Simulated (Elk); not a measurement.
# Si (I4_1/amd) in Elk: notebook

Runs on Si. Level: PBEsol. Tasks: equation of state.

All numbers are computed with Elk 11.2.3 (patched build); they aren't measurements. Logs are shortened: lines on timing, memory, paths and dates and some standing lists are left out, and cuts for length are marked.

### 1 The structure

Symmetry: I4_1/amd, No. 141, tetragonal system. The conventional cell has a = 4.743 Å, b = 4.743 Å, c = 2.659 Å, α = 90.00°, β = 90.00°, γ = 90.00°. Si (site symmetry -4m2) is surrounded by 6 Si at 2.46 to 2.66 Å.

This isn't the form of Si at room conditions, which is diamond.

### 2 Equation of state, PBEsol, 14.05 Å³/atom (volume scaled by 0.94)

File elk.in:

```
tasks
  0

xctype
  22

rgkmax
  10.0

gmaxvr
  20.0

lmaxapw
  10

lmaxo
  10

nrmtscf
  1.5

nxlo
  2

lorbcnd
  .true.

nempty
  8

epspot
  1e-06

epsengy
  1e-05

maxscl
  120

stype
  3

swidth
  0.001837466

tforce
  .true.

sppath
  './'

avec
  -4.38976456325 4.38976456325 2.46066890991
  4.38976456325 -4.38976456325 2.46066890991
  4.38976456325 4.38976456325 -2.46066890991

atoms
  1
  'Si.in'
  2
  0.5000000000 0.5000000000 0.0000000000   0.000 0.000 0.000
  0.2500000000 0.7500000000 0.5000000000   0.000 0.000 0.000

ngridk
  11 11 11
```

File Si.in:

```
 'Si'                                       : spsymb
 'silicon'                                  : spname
  -14.0000                                  : spzn
   51196.73458                              : spmass
  0.534522E-06    2.1800    46.0261    400    : rminsp, rmt, rmaxsp, nrmt
   7                                        : nstsp
   1   0   1   2.00000  T                   : nsp, lsp, ksp, occsp, spcore
   2   0   1   2.00000  T
   2   1   1   2.00000  T
   2   1   2   4.00000  T
   3   0   1   2.00000  F
   3   1   1   1.00000  F
   3   1   2   1.00000  F
   1                                        : apword
    0.1500   0  F                           : apwe0, apwdm, apwve
   0                                        : nlx
  3    : nlorb
   0   2                                    : lorbl, lorbord
    0.1500   0  F                           : lorbe0, lorbdm, lorbve
    0.1500   1  F
   1   2                                    : lorbl, lorbord
    0.1500   0  F                           : lorbe0, lorbdm, lorbve
    0.1500   1  F
   2   2
    0.3000   0  F
    0.3000   1  F
```

Potentials or basis: APW+lo converged.

The run is started by

```
$ OMP_NUM_THREADS=2 elk
```

INFO.OUT:

```text
┌─────────────────────────┐
│ Elk code version 11.2.3 │
└─────────────────────────┘

All units are atomic (Hartree, Bohr, etc.)

┌─────────────────────────────────────────────────┐
│ Ground-state run starting from atomic densities │
└─────────────────────────────────────────────────┘

Lattice vectors :
  -4.389764563       4.389764563       2.460668910
   4.389764563      -4.389764563       2.460668910
   4.389764563       4.389764563      -2.460668910

Reciprocal lattice vectors :
 -0.5065856534E-17  0.7156631314       1.276723025
  0.7156631314     -0.5065856534E-17   1.276723025
  0.7156631314      0.7156631314      0.1411312760E-16

Unit cell volume      :    189.6686836
Brillouin zone volume :    1.307807956

Muffin-tin inner radius fraction :   0.1000000000E-01

Nuclei treated as point charges

Species : 1 (Si)
 parameters loaded from : Si.in
 name : silicon
 nuclear charge    :   -14.00000000
 electronic charge :    14.00000000
 atomic mass :    51196.73458
 muffin-tin radius :    2.180000000
 number of radial points in muffin-tin :    597
 inner part over the whole radius :   0.9906234892E-02
 number on inner part of muffin-tin    :    421
 approximate nuclear radius :   0.5963282101E-04
 number of mesh points to nuclear radius :    196
 atomic positions (lattice), magnetic fields (Cartesian) :
  1 :   0.12500000  0.37500000  0.25000000    0.00000000  0.00000000  0.00000000
  2 :  -0.12500000 -0.37500000 -0.25000000    0.00000000  0.00000000  0.00000000

Total number of atoms per unit cell :    2
Total muffin-tin volume :    86.79367664
 ratio of muffin-tin to unit cell volume :   0.4576067856

Spin treatment :
 spin-unpolarised

Number of Bravais lattice symmetries :   16
Number of crystal symmetries         :   16
Crystal has inversion symmetry
Real symmetric eigensolver will be used

k-point grid :     11    11    11
k-point offset :    0.000000000       0.000000000       0.000000000
k-point set is reduced with full crystal symmetry group
Total number of k-points :      126

Muffin-tin radius times maximum |G+k| :    10.00000000
 using average radius
Maximum |G+k| for APW functions       :    4.587155963
Maximum (1/2)|G+k|²                   :    10.52099992
Maximum |G| for potential and density :    20.00000000
Constant for pseudocharge density :   11
 order of it for each species :   18
 order of it for pair densities of each species (exact exchange by exxq0 0: 22) :   18
Radial integration step length :    1

G-vector grid sizes :     45    45    45
Number of G-vectors :    25591
[... 76 lines left out ...]
   atom 2                    :    12.25876691     (  0.1579531770E-02)
 total in muffin-tins        :    24.51753381
 total calculated charge     :    27.99684059
 total charge                :    28.00000000
 error                       :   0.3159407910E-02

┌─────────────────┐
│ Loop number : 2 │
└─────────────────┘

Energies :
 Fermi                       :     0.25579811571424
 sum of occupied eigenvalues :     -314.68411290369
 electron kinetic            :      579.23120015079
 core electron kinetic       :      568.75670591814
 Coulomb                     :     -1118.8117482824
 Coulomb potential           :     -839.85501500744
 nuclear-nuclear             :     -122.82802214108
 electron-nuclear            :     -1155.0343942222
 Madelung                    :     -698.88424077864
 xc potential                :     -54.060298047034
 exchange                    :     -39.450622626721
 correlation                 :     -1.2954811551062
 electron entropic           :    -0.24703415249023E-03
 total energy                :     -580.32689894756
[... 9 lines left out ...]
Charges :
 core                        :    20.00000000
 valence                     :    8.000000000
 interstitial                :    3.482380113
 muffin-tins (core leakage)
  species : 1 (Si)
   atom 1                    :    12.25880994     (  0.1578898727E-02)
   atom 2                    :    12.25880994     (  0.1578898727E-02)
 total in muffin-tins        :    24.51761989
 total calculated charge     :    27.99684186
 total charge                :    28.00000000
 error                       :   0.3158140613E-02

RMS change in Kohn-Sham potential (target) :   0.4444661079     (  0.1000000000E-05)
Absolute change in total energy (target)   :   0.9530605084     (  0.1000000000E-04)

[... 12 loops left out; their totals and residuals stand in TOTENERGY.OUT and RMSDVS.OUT ...]

┌──────────────────┐
│ Loop number : 15 │
└──────────────────┘

Energies :
 Fermi                       :     0.35719210281081
 sum of occupied eigenvalues :     -312.27912386951
 electron kinetic            :      580.65318747570
 core electron kinetic       :      569.52697406925
 Coulomb                     :     -1118.9018281994
 Coulomb potential           :     -839.76025159762
 nuclear-nuclear             :     -122.82802214108
 electron-nuclear            :     -1155.2402772956
 Madelung                    :     -699.02170240062
 xc potential                :     -53.172059747592
 exchange                    :     -39.459870537278
 correlation                 :     -1.2957961385765
 electron entropic           :    -0.23812029759406E-03
 total energy                :     -579.00454551988
[... 9 lines left out ...]
Charges :
 core                        :    20.00000000
 valence                     :    8.000000000
 interstitial                :    3.474470444
 muffin-tins (core leakage)
  species : 1 (Si)
   atom 1                    :    12.26276478     (  0.1520017628E-02)
   atom 2                    :    12.26276478     (  0.1520017628E-02)
 total in muffin-tins        :    24.52552956
 total calculated charge     :    27.99695970
 total charge                :    28.00000000
 error                       :   0.3040298277E-02

RMS change in Kohn-Sham potential (target) :   0.2572019504E-08 (  0.1000000000E-05)
Absolute change in total energy (target)   :   0.3974307901E-05 (  0.1000000000E-04)

Convergence targets achieved

┌──────────────────┐
│ Loop number : 16 │
└──────────────────┘

Energies :
 Fermi                       :     0.35719210269143
 sum of occupied eigenvalues :     -312.27912388063
 electron kinetic            :      580.65318747407
 core electron kinetic       :      569.52697407085
 Coulomb                     :     -1118.9018282020
 Coulomb potential           :     -839.76025159875
 nuclear-nuclear             :     -122.82802214108
 electron-nuclear            :     -1155.2402772993
 Madelung                    :     -699.02170240263
 xc potential                :     -53.172059755947
 exchange                    :     -39.459870537494
 correlation                 :     -1.2957961386461
 electron entropic           :    -0.23812029690022E-03
 total energy                :     -579.00454552437
[... 9 lines left out ...]
Charges :
 core                        :    20.00000000
 valence                     :    8.000000000
 interstitial                :    3.474470446
 muffin-tins (core leakage)
  species : 1 (Si)
   atom 1                    :    12.26276478     (  0.1520017626E-02)
   atom 2                    :    12.26276478     (  0.1520017626E-02)
 total in muffin-tins        :    24.52552955
 total calculated charge     :    27.99695970
 total charge                :    28.00000000
 error                       :   0.3040298274E-02

┌──────────────────────────────┐
│ Self-consistent loop stopped │
└──────────────────────────────┘

Warning : core states of species 1 leak from the muffin-tin :   0.1520017626E-02

Wrote STATE.OUT

Warning : forces can be off the total's slope at a low rgkmax or by a GGA

Forces :
 species :    1 (Si)
  atom :    1
   Hellmann-Feynman          :    -0.00000000    0.00000000    0.00000000
   IBS                       :     0.00000000   -0.00000000    0.00000000
   total force               :     0.00000000    0.00000000    0.00000000
   total magnitude           :     0.00000000
  atom :    2
   Hellmann-Feynman          :     0.00000000   -0.00000000   -0.00000000
   IBS                       :    -0.00000000    0.00000000    0.00000000
   total force               :     0.00000000    0.00000000   -0.00000000
   total magnitude           :     0.00000000
```

stdout:

```text
┌─────────────────────────────────┐
│ Elk code version 11.2.3 started │
└─────────────────────────────────┘

Info(readinput): the functional depends on the density's gradient
 twice the muffin-tin radial points are taken where nrmtscf is not given

┌──────────────────┐
│ Current task : 0 │
└──────────────────┘

Info(findsymcrys): atomic basis shift (lattice) :
  0.6250000000      0.8750000000      0.2500000000
See GEOMETRY.OUT for new atomic positions

┌──────────────────┐
│ Elk code stopped │
└──────────────────┘
```

EQATOMS.OUT:

```text
Species :    1 (Si)
 atom    1 is equivalent to atom(s)
   1   2
 atom    2 is equivalent to atom(s)
   1   2
```

It took 1.8 min on 2 threads of Arm Neoverse V2, shared host; peak memory 0.21 GiB.

What came out:

```
Free energy                          : -15755.5163 eV
Band gap on the k mesh               : none (metal or under the smearing width)
Density of states at the Fermi level : 0.79 states/eV per cell
```

Caveat: some core charge leaks from the spheres.

### 3 Equation of state, PBEsol, 14.35 Å³/atom (volume scaled by 0.96)

elk.in: that of step 2 with these lines changed.

```diff
@@ -52,5 +52,5 @@
 avec
-  -4.38976456325 4.38976456325 2.46066890991
-  4.38976456325 -4.38976456325 2.46066890991
-  4.38976456325 4.38976456325 -2.46066890991
+  -4.42067941665 4.42067941665 2.47799813518
+  4.42067941665 -4.42067941665 2.47799813518
+  4.42067941665 4.42067941665 -2.47799813518
```

Si.in is that of step 2.

Potentials or basis: APW+lo converged.

The run is started by

```
$ OMP_NUM_THREADS=2 elk
```

Wall time 1.8 min (2 threads of Arm Neoverse V2, shared host); peak memory 0.21 GiB.

It converged, with:

```yaml
Free_energy: -15755.5446 eV
Band_gap_on_the_k_mesh: none (metal or under the smearing width)
Density_of_states_at_the_Fermi_level: 0.80 states/eV per cell
```

Caveat: some core charge leaks from the spheres.

### 4 Equation of state, PBEsol, 14.65 Å³/atom (volume scaled by 0.98)

elk.in: that of step 3 with these lines changed.

```diff
@@ -52,5 +52,5 @@
 avec
-  -4.42067941665 4.42067941665 2.47799813518
-  4.42067941665 -4.42067941665 2.47799813518
-  4.42067941665 4.42067941665 -2.47799813518
+  -4.45116782444 4.45116782444 2.49508831767
+  4.45116782444 -4.45116782444 2.49508831767
+  4.45116782444 4.45116782444 -2.49508831767
```

Si.in is that of step 3.

The run is started by

```
$ OMP_NUM_THREADS=2 elk
```

Run time: 1.8 min. Hardware: 2 threads of Arm Neoverse V2, shared host; peak memory 0.21 GiB.

It converged, with:

```
Free energy                          : -15755.5619 eV
Band gap on the k mesh               : none (metal or under the smearing width)
Density of states at the Fermi level : 0.81 states/eV per cell
```

Caveat: some core charge leaks from the spheres.

### 5 Equation of state, PBEsol, 14.95 Å³/atom

elk.in: that of step 4 with these lines changed.

```diff
@@ -52,5 +52,5 @@
 avec
-  -4.45116782444 4.45116782444 2.49508831767
-  4.45116782444 -4.45116782444 2.49508831767
-  4.45116782444 4.45116782444 -2.49508831767
+  -4.48124419503 4.48124419503 2.51194753385
+  4.48124419503 -4.48124419503 2.51194753385
+  4.48124419503 4.48124419503 -2.51194753385
```

Si.in is that of step 4.

The run is started by

```
$ OMP_NUM_THREADS=2 elk
```

Run time: 1.8 min. Hardware: 2 threads of Arm Neoverse V2, shared host; peak memory 0.22 GiB.

The run converged. Its results:

| Property | Result |
| --- | --- |
| Free energy | -15755.5692 eV |
| Band gap on the k mesh | none (metal or under the smearing width) |
| Density of states at the Fermi level | 0.82 states/eV per cell |

Caveat: some core charge leaks from the spheres.

### 6 Equation of state, PBEsol, 15.25 Å³/atom (volume scaled by 1.02)

elk.in: that of step 5 with these lines changed.

```diff
@@ -52,5 +52,5 @@
 avec
-  -4.48124419503 4.48124419503 2.51194753385
-  4.48124419503 -4.48124419503 2.51194753385
-  4.48124419503 4.48124419503 -2.51194753385
+  -4.51092217374 4.51092217374 2.52858343279
+  4.51092217374 -4.51092217374 2.52858343279
+  4.51092217374 4.51092217374 -2.52858343279
```

Si.in is that of step 5.

Potentials or basis: APW+lo converged.

The run is started by

```
$ OMP_NUM_THREADS=2 elk
```

Run time: 1.9 min. Hardware: 2 threads of Arm Neoverse V2, shared host; peak memory 0.21 GiB.

The run converged. Its results:

```yaml
Free_energy: -15755.5677 eV
Band_gap_on_the_k_mesh: none (metal or under the smearing width)
Density_of_states_at_the_Fermi_level: 0.83 states/eV per cell
```

Caveat: some core charge leaks from the spheres.

### 7 Equation of state, PBEsol, 15.55 Å³/atom (volume scaled by 1.04)

elk.in: that of step 6 with these lines changed.

```diff
@@ -52,5 +52,5 @@
 avec
-  -4.51092217374 4.51092217374 2.52858343279
-  4.51092217374 -4.51092217374 2.52858343279
-  4.51092217374 4.51092217374 -2.52858343279
+  -4.54021469708 4.54021469708 2.54500326573
+  4.54021469708 -4.54021469708 2.54500326573
+  4.54021469708 4.54021469708 -2.54500326573
```

Si.in is that of step 6.

The run is started by

```
$ OMP_NUM_THREADS=2 elk
```

It took 2 min on 2 threads of Arm Neoverse V2, shared host; peak memory 0.22 GiB.

The run converged. Its results:

```yaml
Free_energy: -15755.5582 eV
Band_gap_on_the_k_mesh: none (metal or under the smearing width)
Density_of_states_at_the_Fermi_level: 0.85 states/eV per cell
```

Caveat: some core charge leaks from the spheres.

### 8 Equation of state, PBEsol, 15.85 Å³/atom (volume scaled by 1.06)

elk.in: that of step 7 with these lines changed.

```diff
@@ -52,5 +52,5 @@
 avec
-  -4.54021469708 4.54021469708 2.54500326573
-  4.54021469708 -4.54021469708 2.54500326573
-  4.54021469708 4.54021469708 -2.54500326573
+  -4.56913404165 4.56913404165 2.56121391469
+  4.56913404165 -4.56913404165 2.56121391469
+  4.56913404165 4.56913404165 -2.56121391469
```

Si.in is that of step 7.

The run is started by

```
$ OMP_NUM_THREADS=2 elk
```

It took 2.1 min on 2 threads of Arm Neoverse V2, shared host; peak memory 0.22 GiB.

It converged, with:

* Free energy: -15755.5416 eV
* Band gap on the k mesh: none (metal or under the smearing width)
* Density of states at the Fermi level: 0.86 states/eV per cell

Caveat: some core charge leaks from the spheres.

### 9 Equation of state, PBEsol

Potentials or basis: APW+lo converged.

No new run: the results of the series are fitted here.

Results:

```yaml
Equilibrium_volume: 15.04 Å³/atom
Bulk_modulus_at_fixed_shape_and_positions: 115 GPa
Pressure_derivative_of_the_bulk_modulus: 4.6
```

Energy against volume, from the lowest point:
| volume (Å³/atom) | energy (meV/atom) |
| --- | --- |
| 14.053 | 26.45 |
| 14.352 | 12.30 |
| 14.651 | 3.67 |
| 14.950 | 0.00 |
| 15.249 | 0.77 |
| 15.548 | 5.51 |
| 15.847 | 13.79 |

Caveat: the cell was scaled at fixed shape and fractional positions, which overstates the stiffness of a crystal with free parameters, most of all of layers and chains.

### 10 The reference run

An earlier run on the cell as given: functional PBE; potentials or basis APW+lo converged; rgkmax 10; k mesh 11 × 11 × 11; occupations fermi-dirac, width 0.05 eV; no spin polarisation.

- Band gap on the k mesh: none (metal or under the smearing width)
- Density of states at the Fermi level: 0.83 states/eV per cell
